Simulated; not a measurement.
# ReSe2 (P-1): further runs

The runs below take ReSe2 through band structure, single point, equation of state, with PBE+U, revPBE+D3(BJ), PBE.

All numbers are computed with an electronic-structure code; they aren't measurements. Logs are shortened: lines on timing, memory, paths and dates and some standing lists are left out, and cuts for length are marked.

### Step 1. Starting point

The typed cell holds 12 atoms: a = 6.606 Å, b = 6.720 Å, c = 6.727 Å, α = 91.82°, β = 104.93°, γ = 118.93°.

### Step 2. Band structure, PBE+U

Contents of input.yaml:

```yaml
crystal:
  lattice:
    - [6.6065, 0.0, 0.0]
    - [-3.2505440691, 5.881070261, 0.0]
    - [-1.7331874072, -1.2020717223, 6.3879812794]
  atoms:
    - { symbol: Re, position: [0.2526, 0.6973, 0.5057] }
    - { symbol: Re, position: [0.7474, 0.3027, 0.4943] }
    - { symbol: Re, position: [0.6962, 0.698, 0.5063] }
    - { symbol: Re, position: [0.3038, 0.302, 0.4937] }
    - { symbol: Se, position: [0.0107, 0.8779, 0.2911] }
    - { symbol: Se, position: [0.9893, 0.1221, 0.7089] }
    - { symbol: Se, position: [0.017, 0.638, 0.778] }
    - { symbol: Se, position: [0.983, 0.362, 0.222] }
    - { symbol: Se, position: [0.5125, 0.64, 0.7772] }
    - { symbol: Se, position: [0.4875, 0.36, 0.2228] }
    - { symbol: Se, position: [0.5107, 0.8779, 0.2911] }
    - { symbol: Se, position: [0.4893, 0.1221, 0.7089] }
hamiltonian:
  xc: pbe
  pseudopotentials: { kind: paw }
  hubbard: { sites: [{ species: Re, l: d, u_eff: 5.3 }] }
kpoints:
  mp_grid: { grid: [5, 5, 4] }
  band_path:
    path:
      - [[0.0, 0.0, -0.5], [0.0, 0.0, 0.0], [0.0, 0.5, 0.0]]
      - [[0.0, 0.5, -0.5], [0.0, 0.0, 0.0], [0.5, -0.5, 0.0]]
      - [[0.5, -0.5, -0.5], [0.0, 0.0, 0.0], [0.5, 0.0, 0.0]]
      - [[0.5, 0.0, -0.5], [0.0, 0.0, 0.0]]
    npoints: 10
scf:
  occupations: { method: fermi_dirac, width: 0.05 }
  n_extra_bands: 30
output:
  forces: true
  stress: true
  eigenvalues: true
  fatbands: true
```

Potentials or basis: built-in PAW.

On the command line:

```
> dft run input.yaml --threads 2 --pin off --max-ram 5120MiB --backend cpu --events-out ev --progress --plain --runs-dir out
```

The program printed:

```text
Warning: RAYON_NUM_THREADS=2 ignored (pool sized by the plan → 2); use --threads N
Re: projections on atomic orbitals take those of the free atom [Kr 4d10 4f14] 5s2 5p6 5d5 6s2, of charge +0.00 (hamiltonian.pseudopotentials.projection_atoms); the dataset's partial waves leave at most 7.1e-5 of an orbital's norm unspanned inside its sphere
Se: projections on atomic orbitals take those of the free atom [Ar] 3d10 4s2 4p4, of charge +0.00 (hamiltonian.pseudopotentials.projection_atoms); the dataset's partial waves leave at most 2.3e-6 of an orbital's norm unspanned inside its sphere
scf.n_extra_bands = 30 over 94 filled bands (N_el = 188.0): the run solves 124 bands
Engine: dft, x86_64-unknown-linux-gnu
Pseudopotentials: kind: paw
Pseudopotential: Re, paw, valence charge 15, recommended cutoff 420 eV (normal), Re.paw
Pseudopotential: Se, paw, valence charge 16, recommended cutoff 420 eV (normal), Se.paw
Functional definition: PBE
  parameter kappa = 0.804
  parameter beta = 0.06672455060314922
  exchange = pbe_x(kappa = kappa, mu = beta*pi^2/3)
  correlation = pbe_c(beta = beta)
Crystal: 12 atoms, lattice volume = 248.194 Å³
Basis set: ecut = 420 eV, 4849 PW (Γ), exchange–correlation on 90×90×90 points (8 copies of the dense FFT grid, shifted against one another)
Bands: 124, of which v1, the nominal top of the filled ones, is band 94 counted from 1 (93 counted from 0)
Symmetry: 2 space group operations
Space group: P-1 (ITA 2), of the structure as read, at distance tolerance 6.3e-5 Å
k-points: 51 of 100
Non-local potential: Re, projectors of the file, l = 0: 3, l = 1: 2, l = 2: 2, l = 3: 1
Non-local potential: Se, projectors of the file, l = 0: 2, l = 1: 2, l = 2: 3, l = 3: 1
PAW form: soft (Blöchl's): semilocal exchange-correlation on the pseudo side does not see the compensation charge
PAW one-centre angular grid: Re, 590 points (default); XC on 64 Gauss nodes
PAW one-centre angular grid: Se, 590 points (default); XC on 64 Gauss nodes
Initial density: superposition of atomic densities (chi_scale 0.1, normalization cell, long waves of neutral atoms under a Hubbard term (reshape's long-wave potential 0.13 eV rms, cloud 2.71 Å wide))
Initial wavefunctions: pseudopotential atomic-orbital guess
Functional: x = pbe(κ = 0.804, μ = 0.2195149727645171), c = pbe(β = 0.06672455060314922)
SCF iter   1: F=—  HF=-87216.146945 eV  |F-HF|=—  |Δ(HF+E_count)|=         —  Δρ=1.11e-1  dr2=1.18e2  ethr=3.10e-3  ⟨swp⟩=6.0  Hψ=23518  notcnv=0  defer=216
preconditioner: auto → LDOS  [metal: Δε(μ)=0.013 eV  Ē_g=11.112 eV  σ=0.050 eV  W_gap=0.06  n_scr=74 (ndim 8)  ℏωp=20.5 eV  f_vac=0.055  D(μ)=5.60/eV (n_scr^D=34)  β→1.0]
SCF iter   2: F=—  HF=-87202.705638 eV  |F-HF|=—  |Δ(HF+E_count)|=    1.34e1  Δρ=5.68e-2  dr2=9.00e0  ethr=3.10e-3  ⟨swp⟩=3.0  Hψ=12626  notcnv=0  defer=1032
preconditioner: auto → Resta (q_TF=auto, 2.605 Å⁻¹)  ε∞=4.4  [insulator: Δε(μ)=0.733 eV  Ē_g=11.198 eV  σ=0.050 eV  W_gap=1.00  n_scr=74 (ndim 8)  ℏωp=20.5 eV  f_vac=0.082  D(μ)=0.00/eV (n_scr^D=0)  ε∞_Penn≈4.4  β→0.5]
SCF iter   3: F=—  HF=-87203.628524 eV  |F-HF|=—  |Δ(HF+E_count)|=   9.23e-1  Δρ=2.64e-2  dr2=2.33e0  ethr=3.10e-3  ⟨swp⟩=2.8  Hψ=10776  notcnv=0  defer=999
SCF iter   4: F=—  HF=-87203.695377 eV  |F-HF|=—  |Δ(HF+E_count)|=   6.69e-2  Δρ=1.10e-2  dr2=5.14e-1  ethr=1.24e-3  ⟨swp⟩=2.7  Hψ=7642  notcnv=0  defer=988
SCF iter   5: F=—  HF=-87203.688880 eV  |F-HF|=—  |Δ(HF+E_count)|=   6.50e-3  Δρ=6.41e-3  dr2=2.17e-1  ethr=2.73e-4  ⟨swp⟩=2.5  Hψ=7890  notcnv=0  defer=998
SCF iter   6: F=—  HF=-87203.689819 eV  |F-HF|=—  |Δ(HF+E_count)|=   9.38e-4  Δρ=3.04e-3  dr2=4.97e-2  ethr=1.15e-4  ⟨swp⟩=2.4  Hψ=6602  notcnv=0  defer=994
SCF iter   7: F=—  HF=-87203.687807 eV  |F-HF|=—  |Δ(HF+E_count)|=   2.01e-3  Δρ=8.61e-4  dr2=1.48e-3  ethr=2.65e-5  ⟨swp⟩=2.0  Hψ=9879  notcnv=0  defer=994
SCF iter   8: F=—  HF=-87203.689227 eV  |F-HF|=—  |Δ(HF+E_count)|=   1.42e-3  Δρ=3.65e-4  dr2=2.63e-4  ethr=7.88e-7  ⟨swp⟩=2.0  Hψ=7444  notcnv=0  defer=994
SCF iter   9: F=—  HF=-87203.689532 eV  |F-HF|=—  |Δ(HF+E_count)|=   3.05e-4  Δρ=1.22e-4  dr2=3.04e-5  ethr=1.40e-7  ⟨swp⟩=2.0  Hψ=8938  notcnv=0  defer=994
SCF iter  10: F=—  HF=-87203.689370 eV  |F-HF|=—  |Δ(HF+E_count)|=   1.62e-4  Δρ=5.68e-5  dr2=5.44e-6  ethr=1.62e-8  ⟨swp⟩=2.0  Hψ=10293  notcnv=0  defer=994
SCF iter  11: F=—  HF=-87203.689374 eV  |F-HF|=—  |Δ(HF+E_count)|=   4.69e-6  Δρ=2.76e-5  dr2=1.04e-6  ethr=2.89e-9  ⟨swp⟩=2.0  Hψ=9444  notcnv=0  defer=994
SCF iter  12: F=—  HF=-87203.689376 eV  |F-HF|=—  |Δ(HF+E_count)|=   1.87e-6  Δρ=1.35e-5  dr2=4.97e-7  ethr=5.55e-10  ⟨swp⟩=2.0  Hψ=10139  notcnv=0  defer=994
SCF iter  13: F=—  HF=-87203.689377 eV  |F-HF|=—  |Δ(HF+E_count)|=   3.75e-7  Δρ=6.51e-6  dr2=1.47e-7  ethr=2.64e-10  ⟨swp⟩=2.0  Hψ=9929  notcnv=0  defer=994
SCF iter  14: F=-87203.689377 eV  HF=-87203.689377 eV  |F-HF|=9.26e-9  |Δ(HF+E_count)|=   6.71e-9  Δρ=3.10e-6  dr2=2.71e-8  ethr=5.32e-11  ⟨swp⟩=11.8  Hψ=33088  notcnv=0
SCF 1 converged in 14 iterations: F = -87203.689377 eV  dr2 = 2.71e-8
NSCF: frozen V_eff on 74 k-points
SCF converged after 14 iterations
Free energy (F): -87203.689377 eV
Harris-Foulkes:  -87203.689377 eV  (|F-HF|=9.26e-9)
Internal energy: -87203.689210 eV  (E = F + TS)
E sigma→0 (E₀):  -87203.689293 eV
Entropy (-TS):   -0.000167 eV (-0.014 meV/atom)
Fermi energy:    12.608585 eV
--- Per-component energies (eV) ---
  E_band       = -3567.861912
  E_kinetic    = 3126.886757
  E_local      = -25831.930123  (includes V_loc(G=0)·N_el)
  E_nonlocal   = -4558.784167
  E_hartree    = 12273.969826
  E_xc         = -2452.784070
  E_vxc        = -2006.692388  (∫ρ·V_xc dr)
  E_hubbard    = 24.054479  (on-site DFT+U / exact-exchange correction)
  E_vhub       = -16.187771  (the Hubbard potential's part of the band-sum identity)
  E_paw        = -49931.961051  (= ΣΔE_a)
  E_vpaw       = 1170.916130  (= ΣTr[D̂ρ^β])
  E_aug_tail   = -0.004964  (compensation charges beyond the density's cutoff)
  E_ewald      = -19853.135897
  E_smearing   = -0.000167  (= −TS)
  E_closure    = 0.000000  (closes the sum)
  Σ components = -87203.689377   (vs F -87203.689377, Δ=0.00e0)
--- Forces (eV/Å), atoms counted from 1 ---
  atom   1  Re    -1.25817553    -0.97314240    -1.10320960
  atom   2  Re     1.25817553     0.97314240     1.10320960
  atom   3  Re     1.46645084     1.38203313     0.14589626
  atom   4  Re    -1.46645084    -1.38203313    -0.14589626
  atom   5  Se     0.17868666    -0.52176902     0.48356432
  atom   6  Se    -0.17868666     0.52176902    -0.48356432
  atom   7  Se    -0.29714110     0.30792288    -0.95135956
  atom   8  Se     0.29714110    -0.30792288     0.95135956
  atom   9  Se     0.61517792    -0.92647558     2.50137853
  atom  10  Se    -0.61517792     0.92647558    -2.50137853
  atom  11  Se    -0.21353694     1.39204098    -1.54314171
  atom  12  Se     0.21353694    -1.39204098     1.54314171
  max |Σ_I F_I| component: 0.00e0 eV/Å
--- Stress (GPa, compression-positive) ---
        5.508398      -1.016424       0.935825
       -1.016423       6.984859      -3.026446
        0.935825      -3.026446       7.537631
  P = ⅓ Tr σ = 6.6770 GPa (66.770 kbar)
--- Band table (eV; the first three rows and the last of 51) ---
  k-point 0: bands = ["-67.2930", "-67.2819", "-67.2668", "-67.2398", "-35.9125", "-35.9115", "-35.9100", "-35.9097", "-35.8828", "-35.8826", "-35.8672", "-35.8653", "-35.8509", "-35.8506", "-35.7889", "-35.7888", "-35.7885", "-35.7885", "-35.7470", "-35.7461", "-35.7348", "-35.7346", "-35.7221", "-35.7219", "-35.5637", "-35.5633", "-35.5544", "-35.5542", "-35.5075", "-35.5060", "-35.4710", "-35.4709", "-35.4546", "-35.4544", "-34.9778", "-34.9777", "-34.9757", "-34.9756", "-34.9358", "-34.9355", "-34.9294", "-34.9289", "-34.9164", "-34.9155", "-29.5361", "-29.5080", "-29.4239", "-29.3552", "-29.3221", "-29.2432", "-29.2048", "-29.1595", "-29.1489", "-29.1028", "-29.0777", "-28.9339", "-2.8605", "-1.5555", "-1.2069", "-0.9259", "-0.7640", "-0.6376", "-0.1145", "0.0334", "5.1657", "5.2673", "5.3561", "5.4099", "6.9134", "7.0697", "7.1823", "7.4618", "7.4892", "8.0947", "8.5847", "8.6162", "8.7187", "8.7532", "8.8357", "8.9958", "9.1543", "9.5426", "9.6059", "9.8609", "10.0059", "10.5562", "10.5838", "10.7872", "10.9757", "11.1179", "11.3183", "11.7012", "12.0710", "12.2358", "13.2756", "13.6030", "13.7396", "13.9799", "14.0257", "14.3940", "14.9904", "15.0947", "15.6712", "15.7327", "15.8710", "15.9658", "16.1563", "16.4933", "16.9109", "17.3684", "17.4229", "18.2560", "18.3132", "18.8849", "19.0495", "19.4474", "19.6685", "20.0925", "20.4687", "20.6047", "21.4957", "21.7684", "22.1675", "22.2637"]
  k-point 1: bands = ["-67.2931", "-67.2819", "-67.2668", "-67.2398", "-35.9126", "-35.9115", "-35.9100", "-35.9097", "-35.8829", "-35.8826", "-35.8671", "-35.8654", "-35.8508", "-35.8506", "-35.7889", "-35.7888", "-35.7885", "-35.7884", "-35.7469", "-35.7462", "-35.7348", "-35.7346", "-35.7221", "-35.7219", "-35.5637", "-35.5633", "-35.5545", "-35.5542", "-35.5075", "-35.5060", "-35.4710", "-35.4709", "-35.4546", "-35.4544", "-34.9778", "-34.9777", "-34.9757", "-34.9756", "-34.9358", "-34.9355", "-34.9294", "-34.9289", "-34.9164", "-34.9155", "-29.5361", "-29.5079", "-29.4239", "-29.3552", "-29.3221", "-29.2432", "-29.2048", "-29.1595", "-29.1489", "-29.1028", "-29.0777", "-28.9339", "-2.7715", "-1.6540", "-1.1893", "-0.9313", "-0.8530", "-0.6091", "-0.1137", "0.0210", "5.1834", "5.2231", "5.2905", "5.7434", "6.8757", "7.0711", "7.2717", "7.4178", "7.6326", "8.1583", "8.5594", "8.6132", "8.7302", "8.7725", "8.8483", "8.9587", "9.1604", "9.3197", "9.5127", "9.7076", "10.0602", "10.5032", "10.6642", "10.7973", "10.8850", "11.2161", "11.3454", "11.7041", "11.9966", "12.0692", "13.0729", "13.6499", "13.7474", "13.8999", "14.0387", "14.3303", "15.0191", "15.3465", "15.5873", "15.8166", "15.9581", "16.0560", "16.2622", "16.4514", "16.8910", "17.0202", "17.3813", "17.8321", "18.5375", "19.0224", "19.4514", "19.6821", "19.9109", "20.2649", "20.4487", "20.7529", "20.9191", "21.2430", "22.1757", "22.7085"]
  k-point 2: bands = ["-67.2931", "-67.2819", "-67.2668", "-67.2398", "-35.9126", "-35.9114", "-35.9100", "-35.9097", "-35.8829", "-35.8826", "-35.8669", "-35.8655", "-35.8508", "-35.8507", "-35.7889", "-35.7888", "-35.7885", "-35.7884", "-35.7466", "-35.7465", "-35.7348", "-35.7346", "-35.7222", "-35.7219", "-35.5637", "-35.5633", "-35.5545", "-35.5542", "-35.5075", "-35.5060", "-35.4710", "-35.4709", "-35.4546", "-35.4544", "-34.9778", "-34.9777", "-34.9757", "-34.9756", "-34.9358", "-34.9355", "-34.9294", "-34.9289", "-34.9164", "-34.9155", "-29.5361", "-29.5079", "-29.4238", "-29.3552", "-29.3221", "-29.2432", "-29.2048", "-29.1595", "-29.1489", "-29.1028", "-29.0777", "-28.9339", "-2.6586", "-1.7858", "-1.1641", "-0.9969", "-0.8412", "-0.6170", "-0.1122", "0.0086", "5.1323", "5.1502", "5.3283", "6.2038", "6.8853", "7.0776", "7.2463", "7.3665", "7.7691", "8.1266", "8.5377", "8.5523", "8.7574", "8.7989", "8.8391", "8.9264", "8.9947", "9.2556", "9.5494", "9.6117", "10.0526", "10.5085", "10.5616", "10.8273", "10.9649", "11.2672", "11.4806", "11.5536", "11.8831", "12.0115", "12.9182", "13.6721", "13.7358", "13.8016", "14.0306", "14.2132", "15.0138", "15.5704", "15.6114", "15.8618", "16.0267", "16.0996", "16.3125", "16.3563", "16.5515", "17.2892", "17.5280", "17.7393", "18.4257", "18.9933", "19.6676", "20.0287", "20.1686", "20.3433", "20.4294", "20.5302", "20.9441", "21.7858", "21.9699", "22.2443"]
  k-point 50: bands = ["-67.2902", "-67.2854", "-67.2654", "-67.2396", "-35.9125", "-35.9114", "-35.9100", "-35.9097", "-35.8829", "-35.8826", "-35.8671", "-35.8654", "-35.8508", "-35.8506", "-35.7890", "-35.7888", "-35.7885", "-35.7885", "-35.7469", "-35.7462", "-35.7348", "-35.7346", "-35.7221", "-35.7219", "-35.5637", "-35.5633", "-35.5545", "-35.5542", "-35.5075", "-35.5060", "-35.4710", "-35.4709", "-35.4546", "-35.4544", "-34.9779", "-34.9777", "-34.9757", "-34.9756", "-34.9358", "-34.9355", "-34.9294", "-34.9289", "-34.9164", "-34.9155", "-29.5160", "-29.5046", "-29.3997", "-29.3717", "-29.3314", "-29.2529", "-29.2033", "-29.1829", "-29.1517", "-29.0883", "-29.0819", "-28.9358", "-2.4172", "-1.5771", "-1.3645", "-1.0613", "-0.9928", "-0.7170", "-0.3447", "0.0486", "5.8127", "5.9291", "5.9571", "6.2590", "6.7224", "6.9017", "7.1530", "7.4672", "7.7271", "7.7803", "8.0974", "8.1791", "8.3632", "8.5999", "8.9254", "9.1220", "9.2368", "9.3581", "9.4263", "9.5266", "9.9382", "10.1919", "10.2946", "10.6263", "10.6787", "10.8756", "11.1378", "11.4230", "11.8973", "12.1270", "13.0467", "13.4372", "13.6374", "13.9349", "14.1027", "14.4497", "14.6110", "14.7876", "14.8589", "15.2642", "15.7686", "16.0145", "16.2949", "16.4994", "17.7480", "18.3246", "18.4196", "18.8945", "19.9047", "20.0637", "20.2429", "20.6492", "20.8412", "21.1570", "21.2957", "21.3820", "21.4597", "21.5875", "21.7019", "22.0662"]
Occupation matrices written to <dir>
```

Wall time 2.7 min (2 threads of AMD EPYC 7R43 (Zen 3), shared host); peak memory 2.4 GiB.

Results:

| Property | Result |
| --- | --- |
| Free energy | -87203.6894 eV |
| Pressure | 6.7 GPa |
| Largest force | 2.737 eV/Å |
| Band gap on the k mesh | 0.65 eV, indirect (least direct gap 0.86 eV) |
| Band gap along the path | 0.61 eV, indirect (least direct gap 0.84 eV) |

Forces on the atoms (eV/Å):
```
Re  -1.258 -0.973 -1.103
Re   1.258  0.973  1.103
Re   1.466  1.382  0.146
Re  -1.466 -1.382 -0.146
Se   0.179 -0.522  0.484
Se  -0.179  0.522 -0.484
Se  -0.297  0.308 -0.951
Se   0.297 -0.308  0.951
Se   0.615 -0.926  2.501
Se  -0.615  0.926 -2.501
Se  -0.214  1.392 -1.543
Se   0.214 -1.392  1.543
```

Levels at the corners of the path, in eV from the valence-band top:
| point | band 91 | band 92 | band 93 | band 94 | band 95 | band 96 | band 97 | band 98 |
| --- | --- | --- | --- | --- | --- | --- | --- | --- |
| X | -0.83 | -0.76 | -0.43 | -0.30 | 0.61 | 1.36 | 1.42 | 1.49 |
| Γ | -0.99 | -0.61 | -0.24 | -0.08 | 0.96 | 1.29 | 1.43 | 1.67 |
| Y | -1.49 | -1.08 | -0.76 | -0.29 | 1.00 | 1.15 | 1.16 | 1.69 |
| L | -1.45 | -0.96 | -0.50 | -0.42 | 0.90 | 1.22 | 1.34 | 1.65 |
| Γ | -0.99 | -0.61 | -0.24 | -0.08 | 0.96 | 1.29 | 1.43 | 1.67 |
| Z | -0.89 | -0.88 | -0.59 | -0.56 | 0.64 | 1.08 | 1.29 | 1.31 |
| N | -1.34 | -0.88 | -0.64 | -0.53 | 0.90 | 1.11 | 1.15 | 1.63 |
| Γ | -0.99 | -0.61 | -0.24 | -0.08 | 0.96 | 1.29 | 1.43 | 1.67 |
| M | -1.36 | -1.09 | -0.72 | -0.28 | 0.78 | 1.06 | 1.26 | 1.31 |
| R | -1.10 | -0.78 | -0.45 | -0.23 | 0.94 | 1.06 | 1.19 | 1.69 |
| Γ | -0.99 | -0.61 | -0.24 | -0.08 | 0.96 | 1.29 | 1.43 | 1.67 |

Eigenvalues of the final occupation matrices:
| site | spin | trace | eigenvalues |
| --- | --- | --- | --- |
| site 1 | 1 | 3.03 | 0.47 0.50 0.64 0.66 0.77 |
| site 2 | 1 | 3.03 | 0.47 0.50 0.64 0.66 0.77 |
| site 3 | 1 | 3.03 | 0.48 0.49 0.64 0.69 0.74 |
| site 4 | 1 | 3.03 | 0.48 0.49 0.64 0.69 0.74 |

Caveat: spin-orbit coupling is left out, which moves the levels of the heavy elements; forces of over 1 eV/Å show positions far from the minimum, so gaps and moduli don't describe the material at rest.

### Step 3. Single point, revPBE+D3(BJ), 19.44 Å³/atom (volume scaled by 0.94)

Contents of input.yaml:

```yaml
crystal:
  lattice:
    - [6.4716356272, 0.0, 0.0]
    - [-3.1841878159, 5.7610147321, 0.0]
    - [-1.6978063079, -1.1775327608, 6.257577724]
  atoms:
    - { symbol: Re, position: [0.2526, 0.6973, 0.5057] }
    - { symbol: Re, position: [0.7474, 0.3027, 0.4943] }
    - { symbol: Re, position: [0.6962, 0.698, 0.5063] }
    - { symbol: Re, position: [0.3038, 0.302, 0.4937] }
    - { symbol: Se, position: [0.0107, 0.8779, 0.2911] }
    - { symbol: Se, position: [0.9893, 0.1221, 0.7089] }
    - { symbol: Se, position: [0.017, 0.638, 0.778] }
    - { symbol: Se, position: [0.983, 0.362, 0.222] }
    - { symbol: Se, position: [0.5125, 0.64, 0.7772] }
    - { symbol: Se, position: [0.4875, 0.36, 0.2228] }
    - { symbol: Se, position: [0.5107, 0.8779, 0.2911] }
    - { symbol: Se, position: [0.4893, 0.1221, 0.7089] }
hamiltonian:
  xc: revpbe
  pseudopotentials: { kind: paw }
  dispersion: d3bj
kpoints:
  mp_grid: { grid: [5, 5, 4] }
scf:
  occupations: { method: fermi_dirac, width: 0.05 }
output:
  forces: true
  stress: true
  eigenvalues: true
  write_density: true
  write_potential: true
  elf: true
  volumetric_format: npy
```

Potentials or basis: built-in PAW.

On the command line:

```
> dft run input.yaml --threads 2 --pin off --max-ram 5120MiB --backend cpu --events-out ev --progress --plain --runs-dir out
```

Wall time 70 s (2 threads of AMD EPYC 7R43 (Zen 3), shared host); peak memory 1.3 GiB.

Results (log left out):

- Free energy: -87308.4918 eV
- Pressure: 13.1 GPa
- Largest force: 4.815 eV/Å
- Band gap on the k mesh: 0.76 eV, indirect (least direct gap 0.94 eV)

Caveat: odd divisions of the mesh miss points on the zone boundary, where band edges often lie, so the gap on the mesh can be too wide; spin-orbit coupling is left out, which moves the levels of the heavy elements; the PAW data sets come from PBE, with cores solved anew for the run's functional, which leaves a small shift of forces and pressure; forces of over 1 eV/Å show positions far from the minimum, so gaps and moduli don't describe the material at rest.

[end of part 1 of 2]
